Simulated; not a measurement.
# HgTe (I-4m2): equation of state

How stiff is HgTe in PBEsol, and what volume does it want? The cell is scaled to several volumes.

Program: an electronic-structure code. These are calculated values, not measurements. Logs are shortened: lines on timing, memory, paths and dates and some standing lists are left out, and cuts for length are marked.

### 1 The crystal as given

The structure is tetragonal, space group I-4m2 (No. 119). The conventional cell has a = 6.091 Å, b = 6.091 Å, c = 3.119 Å, α = 90.00°, β = 90.00°, γ = 90.00°. Around Hg (site symmetry -4m2) lie 2 Hg at 3.12 Å and 4 Te at 3.14 Å. Te (site symmetry -4m2) has 2 Te at 3.12 Å and 4 Hg at 3.14 Å as nearest neighbours.

Measurements of this composition are mostly on another form, of space group No. 216.

### 2 Single point, PBEsol, 27.19 Å³/atom (volume scaled by 0.94)

The input, input.yaml:

```yaml
crystal:
  lattice:
    - [-2.9834303915, 2.9834303915, 1.5275763738]
    - [2.9834303915, -2.9834303915, 1.5275763738]
    - [2.9834303915, 2.9834303915, -1.5275763738]
  atoms:
    - { symbol: Hg, position: [0.75, 0.25, 0.5] }
    - { symbol: Te, position: [0.0, 0.0, 0.0] }
hamiltonian:
  xc: pbesol
  pseudopotentials: { kind: paw }
kpoints:
  mp_grid: { grid: [10, 10, 10] }
scf:
  occupations: { method: fermi_dirac, width: 0.05 }
output:
  forces: true
  stress: true
  eigenvalues: true
```

Potentials or basis: built-in PAW.

Started as:

```sh
> dft run input.yaml --threads 2 --pin off --max-ram 5632MiB --backend cpu --events-out ev --progress --plain --runs-dir out
```

What it wrote:

```text
Warning: RAYON_NUM_THREADS=2 ignored (pool sized by the plan → 2); use --threads N
Engine: dft, aarch64-unknown-linux-gnu
Pseudopotentials: kind: paw
Pseudopotential: Hg, paw, valence charge 20, recommended cutoff 420 eV (normal), Hg.paw
Pseudopotential: Te, paw, valence charge 16, recommended cutoff 420 eV (normal), Te.paw
Functional definition: PBEsol
  exchange = pbesol_x
  correlation = pbesol_c
Crystal: 2 atoms, lattice volume = 54.387 Å³
Basis set: ecut = 420 eV, 1073 PW (Γ), exchange–correlation on 60×60×60 points (8 copies of the dense FFT grid, shifted against one another)
Bands: 22, of which v1, the nominal top of the filled ones, is band 18 counted from 1 (17 counted from 0)
Symmetry: 8 space group operations
Space group: I-4m2 (ITA 119), of the structure as read, at distance tolerance 3.8e-5 Å
k-points: 102 of 1000 (time reversal used)
Non-local potential: Hg, projectors of the file, l = 0: 3, l = 1: 2, l = 2: 2, l = 3: 1
Non-local potential: Te, projectors of the file, l = 0: 2, l = 1: 2, l = 2: 2, l = 3: 2
PAW form: soft (Blöchl's): semilocal exchange-correlation on the pseudo side does not see the compensation charge
PAW frozen core: Hg, regenerated for the run's functional, and the local potential with it (the file was generated under x = pbe(κ = 0.804, μ = 0.2195149727645171), c = pbe(β = 0.06672455060314922))
PAW frozen core: Te, regenerated for the run's functional, and the local potential with it (the file was generated under x = pbe(κ = 0.804, μ = 0.2195149727645171), c = pbe(β = 0.06672455060314922))
PAW one-centre angular grid: Hg, 590 points (default); XC on 64 Gauss nodes
PAW one-centre angular grid: Te, 590 points (default); XC on 64 Gauss nodes
Initial density: superposition of atomic densities (neutral atoms: chi_scale 0, normalization atom), corrected by the library's trained network
Initial wavefunctions: pseudopotential atomic-orbital guess
Functional: x = pbesol(κ = 0.804, μ = 0.12345679012345678), c = pbesol(β = 0.046)
SCF iter   1: F=—  HF=-20569.527200 eV  |F-HF|=—  |Δ(HF+E_count)|=         —  Δρ=3.99e-3  dr2=1.20e-2  ethr=1.77e-3  ⟨swp⟩=6.1  Hψ=10340  notcnv=0
preconditioner: auto → Kerker (q_TF=auto, 2.547 Å⁻¹)  [metal: Δε(μ)=0.007 eV  Ē_g=10.333 eV  σ=0.050 eV  W_gap=0.03  n_scr=16 (ndim 8)  ℏωp=21.4 eV  f_vac=0.000  D(μ)=1.23/eV (n_scr^D=4)]
SCF iter   2: F=—  HF=-20569.524591 eV  |F-HF|=—  |Δ(HF+E_count)|=   2.61e-3  Δρ=2.17e-3  dr2=4.01e-3  ethr=3.33e-5  ⟨swp⟩=2.0  Hψ=3801  notcnv=0
SCF iter   3: F=—  HF=-20569.523432 eV  |F-HF|=—  |Δ(HF+E_count)|=   1.16e-3  Δρ=4.76e-4  dr2=1.83e-4  ethr=1.11e-5  ⟨swp⟩=2.1  Hψ=3186  notcnv=0
SCF iter   4: F=—  HF=-20569.523422 eV  |F-HF|=—  |Δ(HF+E_count)|=   1.00e-5  Δρ=1.58e-4  dr2=1.75e-5  ethr=5.08e-7  ⟨swp⟩=2.1  Hψ=3213  notcnv=0
SCF iter   5: F=—  HF=-20569.523423 eV  |F-HF|=—  |Δ(HF+E_count)|=   8.81e-7  Δρ=4.43e-5  dr2=1.31e-6  ethr=4.86e-8  ⟨swp⟩=2.9  Hψ=3187  notcnv=0
SCF iter   6: F=—  HF=-20569.523423 eV  |F-HF|=—  |Δ(HF+E_count)|=   4.62e-8  Δρ=1.31e-5  dr2=1.01e-7  ethr=3.64e-9  ⟨swp⟩=2.0  Hψ=3136  notcnv=0
SCF iter   7: F=-20569.523423 eV  HF=-20569.523423 eV  |F-HF|=6.98e-9  |Δ(HF+E_count)|=   7.23e-9  Δρ=3.81e-6  dr2=1.09e-8  ethr=2.78e-10  ⟨swp⟩=5.2  Hψ=8704  notcnv=0
SCF 1 converged in 7 iterations: F = -20569.523423 eV  dr2 = 1.09e-8
SCF converged after 7 iterations
Free energy (F): -20569.523423 eV
Harris-Foulkes:  -20569.523423 eV  (|F-HF|=6.98e-9)
Internal energy: -20569.513018 eV  (E = F + TS)
E sigma→0 (E₀):  -20569.518220 eV
Entropy (-TS):   -0.010405 eV (-5.202 meV/atom)
Fermi energy:    11.945805 eV
--- Per-component energies (eV) ---
  E_band       = -657.459706
  E_kinetic    = 784.593326
  E_local      = -3851.477237  (includes V_loc(G=0)·N_el)
  E_nonlocal   = -231.600903
  E_hartree    = 1915.359643
  E_xc         = -342.315659
  E_vxc        = -365.833953  (∫ρ·V_xc dr)
  E_paw        = -14385.236263  (= ΣΔE_a)
  E_vpaw       = -823.862743  (= ΣTr[D̂ρ^β])
  E_aug_tail   = 0.000676  (compensation charges beyond the density's cutoff)
  E_ewald      = -4459.540067
  E_core_change = 0.703466  (= ΣΔE_core)
  E_smearing   = -0.010405  (= −TS)
  E_closure    = -0.000000  (closes the sum)
  Σ components = -20569.523423   (vs F -20569.523423, Δ=0.00e0)
--- Forces (eV/Å), atoms counted from 1 ---
  atom   1  Hg     0.00000000     0.00000000     0.00000000
  atom   2  Te     0.00000000     0.00000000     0.00000000
  max |Σ_I F_I| component: 1.39e-17 eV/Å
--- Stress (GPa, compression-positive) ---
       -2.522770       0.000000       0.000000
        0.000000      -2.522770       0.000000
        0.000000       0.000000       2.952170
  P = ⅓ Tr σ = -0.6978 GPa (-6.978 kbar)
--- Band table (eV; the first three rows and the last of 102) ---
  k-point 0: bands = ["-102.9291", "-51.3231", "-51.3112", "-51.3112", "-25.1101", "-25.0292", "-25.0292", "-24.9996", "-24.9990", "-0.9174", "4.2353", "5.0119", "5.1156", "5.6171", "5.6171", "8.4538", "9.2982", "9.2982", "15.7563", "16.4562", "18.9749", "18.9749"]
  k-point 1: bands = ["-102.9291", "-51.3231", "-51.3113", "-51.3112", "-25.1101", "-25.0292", "-25.0291", "-24.9995", "-24.9990", "-0.8690", "4.2321", "5.0146", "5.0724", "5.6156", "5.6250", "7.6700", "9.4323", "10.0961", "15.7183", "16.5407", "18.3993", "18.6008"]
  k-point 2: bands = ["-102.9291", "-51.3231", "-51.3113", "-51.3112", "-25.1101", "-25.0292", "-25.0290", "-24.9993", "-24.9990", "-0.7345", "4.2215", "4.9687", "5.0004", "5.6113", "5.6427", "6.7131", "9.8018", "11.1181", "15.6183", "16.3692", "17.2949", "18.4240"]
  k-point 101: bands = ["-102.9291", "-51.3231", "-51.3114", "-51.3114", "-25.1100", "-25.0289", "-25.0289", "-24.9996", "-24.9977", "-0.2008", "4.1861", "5.3678", "5.6507", "5.6507", "5.7139", "7.2325", "7.2325", "7.3194", "15.3662", "19.4099", "20.2966", "20.2966"]
```

Run time: 6.3 s. Hardware: 2 threads of Arm Neoverse V1, shared host; peak memory 0.39 GiB.

What came out:

```yaml
Free_energy: -20569.5234 eV
Pressure: -0.7 GPa
Band_gap_on_the_k_mesh: none (metal or under the smearing width)
```

Caveat: the PAW data sets come from PBE, with cores solved anew for the run's functional, which leaves a small shift of forces and pressure.

### 3 Single point, PBEsol, 27.77 Å³/atom (volume scaled by 0.96)

input.yaml: that of step 2 with these lines changed.

```diff
@@ -2,5 +2,5 @@
   lattice:
-    - [-2.9834303915, 2.9834303915, 1.5275763738]
-    - [2.9834303915, -2.9834303915, 1.5275763738]
-    - [2.9834303915, 2.9834303915, -1.5275763738]
+    - [-3.0044411569, 3.0044411569, 1.5383343083]
+    - [3.0044411569, -3.0044411569, 1.5383343083]
+    - [3.0044411569, 3.0044411569, -1.5383343083]
   atoms:
```

Potentials or basis: built-in PAW.

Started as:

```sh
> dft run input.yaml --threads 2 --pin off --max-ram 5632MiB --backend cpu --events-out ev --progress --plain --runs-dir out
```

Wall time 7 s (2 threads of Arm Neoverse V1, shared host); peak memory 0.4 GiB.

The run converged. Its results:

```yaml
Free_energy: -20569.5147 eV
Pressure: -1.7 GPa
Band_gap_on_the_k_mesh: none (metal or under the smearing width)
```

Caveat: the PAW data sets come from PBE, with cores solved anew for the run's functional, which leaves a small shift of forces and pressure.

### 4 Single point, PBEsol, 28.35 Å³/atom (volume scaled by 0.98)

The input, input.yaml:

```yaml
crystal:
  lattice:
    - [-3.0251620955, 3.0251620955, 1.5489438457]
    - [3.0251620955, -3.0251620955, 1.5489438457]
    - [3.0251620955, 3.0251620955, -1.5489438457]
  atoms:
    - { symbol: Hg, position: [0.75, 0.25, 0.5] }
    - { symbol: Te, position: [0.0, 0.0, 0.0] }
hamiltonian:
  xc: pbesol
  pseudopotentials: { kind: paw }
kpoints:
  mp_grid: { grid: [10, 10, 10] }
scf:
  occupations: { method: fermi_dirac, width: 0.05 }
output:
  forces: true
  stress: true
  eigenvalues: true
  write_density: true
  write_potential: true
  elf: true
  volumetric_format: npy
```

Started as:

```sh
> dft run input.yaml --threads 2 --pin off --max-ram 5632MiB --backend cpu --events-out ev --progress --plain --runs-dir out
```

It took 9.2 s on 2 threads of Arm Neoverse V1, shared host; peak memory 0.4 GiB.

The run converged. Its results:

```yaml
Free_energy: -20569.4993 eV
Pressure: -2.6 GPa
Band_gap_on_the_k_mesh: none (metal or under the smearing width)
```

Caveat: the PAW data sets come from PBE, with cores solved anew for the run's functional, which leaves a small shift of forces and pressure.

### 5 Single point, PBEsol, 28.93 Å³/atom

The input, input.yaml:

```yaml
crystal:
  lattice:
    - [-3.045603, 3.045603, 1.55941]
    - [3.045603, -3.045603, 1.55941]
    - [3.045603, 3.045603, -1.55941]
  atoms:
    - { symbol: Hg, position: [0.75, 0.25, 0.5] }
    - { symbol: Te, position: [0.0, 0.0, 0.0] }
hamiltonian:
  xc: pbesol
  pseudopotentials: { kind: paw }
kpoints:
  mp_grid: { grid: [10, 10, 10] }
scf:
  occupations: { method: fermi_dirac, width: 0.05 }
output:
  forces: true
  stress: true
  eigenvalues: true
```

Started as:

```sh
> dft run input.yaml --threads 2 --pin off --max-ram 5632MiB --backend cpu --events-out ev --progress --plain --runs-dir out
```

Run time: 7.7 s. Hardware: 2 threads of Arm Neoverse V1, shared host; peak memory 0.4 GiB.

It converged, with:

* Free energy: -20569.4780 eV
* Pressure: -3.3 GPa
* Band gap on the k mesh: none (metal or under the smearing width)

Caveat: the PAW data sets come from PBE, with cores solved anew for the run's functional, which leaves a small shift of forces and pressure.

### 6 Single point, PBEsol, 29.51 Å³/atom (volume scaled by 1.02)

input.yaml: that of step 5 with these lines changed.

```diff
@@ -2,5 +2,5 @@
   lattice:
-    - [-3.045603, 3.045603, 1.55941]
-    - [3.045603, -3.045603, 1.55941]
-    - [3.045603, 3.045603, -1.55941]
+    - [-3.0657731441, 3.0657731441, 1.5697375195]
+    - [3.0657731441, -3.0657731441, 1.5697375195]
+    - [3.0657731441, 3.0657731441, -1.5697375195]
   atoms:
```

Potentials or basis: built-in PAW.

Started as:

```sh
> dft run input.yaml --threads 2 --pin off --max-ram 5632MiB --backend cpu --events-out ev --progress --plain --runs-dir out
```

Run time: 7.7 s. Hardware: 2 threads of Arm Neoverse V1, shared host; peak memory 0.4 GiB.

Results (log left out):

* Free energy: -20569.4515 eV
* Pressure: -4.0 GPa
* Band gap on the k mesh: none (metal or under the smearing width)

Caveat: the PAW data sets come from PBE, with cores solved anew for the run's functional, which leaves a small shift of forces and pressure.

### 7 Single point, PBEsol, 30.09 Å³/atom (volume scaled by 1.04)

input.yaml: that of step 6 with these lines changed.

```diff
@@ -2,5 +2,5 @@
   lattice:
-    - [-3.0657731441, 3.0657731441, 1.5697375195]
-    - [3.0657731441, -3.0657731441, 1.5697375195]
-    - [3.0657731441, 3.0657731441, -1.5697375195]
+    - [-3.0856813198, 3.0856813198, 1.5799309059]
+    - [3.0856813198, -3.0856813198, 1.5799309059]
+    - [3.0856813198, 3.0856813198, -1.5799309059]
   atoms:
```

Started as:

```sh
> dft run input.yaml --threads 2 --pin off --max-ram 5632MiB --backend cpu --events-out ev --progress --plain --runs-dir out
```

Run time: 7 s. Hardware: 2 threads of Arm Neoverse V1, shared host; peak memory 0.4 GiB.

Results (log left out):

```yaml
Free_energy: -20569.4207 eV
Pressure: -4.6 GPa
Band_gap_on_the_k_mesh: none (metal or under the smearing width)
```

Caveat: the PAW data sets come from PBE, with cores solved anew for the run's functional, which leaves a small shift of forces and pressure.

### 8 Single point, PBEsol, 30.66 Å³/atom (volume scaled by 1.06)

input.yaml: that of step 7 with these lines changed.

```diff
@@ -2,5 +2,5 @@
   lattice:
-    - [-3.0856813198, 3.0856813198, 1.5799309059]
-    - [3.0856813198, -3.0856813198, 1.5799309059]
-    - [3.0856813198, 3.0856813198, -1.5799309059]
+    - [-3.1053358708, 3.1053358708, 1.5899944314]
+    - [3.1053358708, -3.1053358708, 1.5899944314]
+    - [3.1053358708, 3.1053358708, -1.5899944314]
   atoms:
```

Started as:

```sh
> dft run input.yaml --threads 2 --pin off --max-ram 5632MiB --backend cpu --events-out ev --progress --plain --runs-dir out
```

It took 8.1 s on 2 threads of Arm Neoverse V1, shared host; peak memory 0.4 GiB.

Results (log left out):

- Free energy: -20569.3860 eV
- Pressure: -5.0 GPa
- Band gap on the k mesh: none (metal or under the smearing width)

Caveat: the PAW data sets come from PBE, with cores solved anew for the run's functional, which leaves a small shift of forces and pressure.

### 9 Equation of state, PBEsol

Potentials or basis: built-in PAW.

This step only gathers the single runs of the series.

What came out:

* Equilibrium volume: 26.83 Å³/atom (rough: see the caveat)
* Bulk modulus at fixed shape and positions: 54 GPa (rough)

Energy against volume, from the lowest point:
| volume (Å³/atom) | energy (meV/atom) |
| --- | --- |
| 27.193 | 0.00 |
| 27.772 | 4.36 |
| 28.351 | 12.08 |
| 28.929 | 22.73 |
| 29.508 | 35.94 |
| 30.086 | 51.37 |
| 30.665 | 68.72 |

Caveat: the minimum lies near or beyond the end of the volumes run; the cell was scaled at fixed shape and fractional positions, which overstates the stiffness of a crystal with free parameters, most of all of layers and chains. Spin-orbit coupling is left out, which matters for the levels of Hg, Te.
